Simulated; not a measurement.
All numbers below come from an electronic-structure code, DFT PBE, scalar-relativistic, plane waves, PAW. All cells share a 420 eV cutoff and Γ-centred k meshes spaced at most about 0.3 Å⁻¹ (about 0.25 or finer for metals, 2π included). No spin polarisation in the final relaxations.

These are static total energies at zero pressure.

Two forms of InSb were relaxed alike.

A. Space group P4/mmm (No. 123), tetragonal, a = 3.093 Å, c = 6.214 Å. In has 4 In at 3.09 Å and 2 Sb at 3.11 Å; Sb is surrounded by 4 Sb at 3.09 Å and 2 In at 3.11 Å.

B. Space group P4/mmm (No. 123), tetragonal, a = 5.777 Å, c = 8.742 Å. Around In on a site of symmetry mmm lie 2 In at 2.89 Å and 4 Sb at 3.31 Å; around In on a site of symmetry 4/mmm lie 4 In at 2.89 Å; around Sb on a site of symmetry 4mm lie 1 Sb at 2.75 Å, 1 Sb at 3.24 Å and 4 In at 3.31 Å; around Sb on a site of symmetry 4/mmm lie 2 Sb at 2.75 Å.

Task: Which is lower in energy, and by how much?

Result: A is lower, by 0.40 eV/atom. A has space group P4/mmm (No. 123), 29.7 Å³/atom and no gap on its mesh; B has space group P4/mmm (No. 123), 48.6 Å³/atom and no gap. Counting Sb atoms around In (those within 1.25 times the shortest such distance or 1.15 times the sum of covalent radii; the shortest distance is added where it is long for a bond; a slash parts the counts of unlike sites), A has In 2 and B has In 4/8 from 4.4 Å. B holds Sb–Sb units of three or more atoms (shortest 2.75 Å); in A the shortest Sb–Sb distance is 3.09 Å, near bonding range too. The denser one is the lower, and pressure would at first widen the difference. Even the lower one lies +0.06 eV/atom against the reference forms of the elements (uncorrected), so neither is stable at this level. Origin: A is a cell as deposited in COD, relaxed; B was invented. A third cell relaxed alike, in F-43m (a cell as deposited in COD), lies 191 meV/atom below the lower of the two.

Spin–orbit coupling, which can matter for Sb, is left out. Cells relaxed within their symmetry can be saddle points.

Run times: 3 of the runs behind this (PBE cell relaxation; inputs of 2 to 6 atoms) took 15 s to 2.2 min of wall time each, on one thread of Intel Xeon 6975P-C (Granite Rapids). Launch command: `dft run input.yaml --threads 1 --pin off --max-ram 2560MiB --backend cpu --events-out ev --progress --plain --runs-dir out`. The hosts were shared with other jobs. The program was a development build.
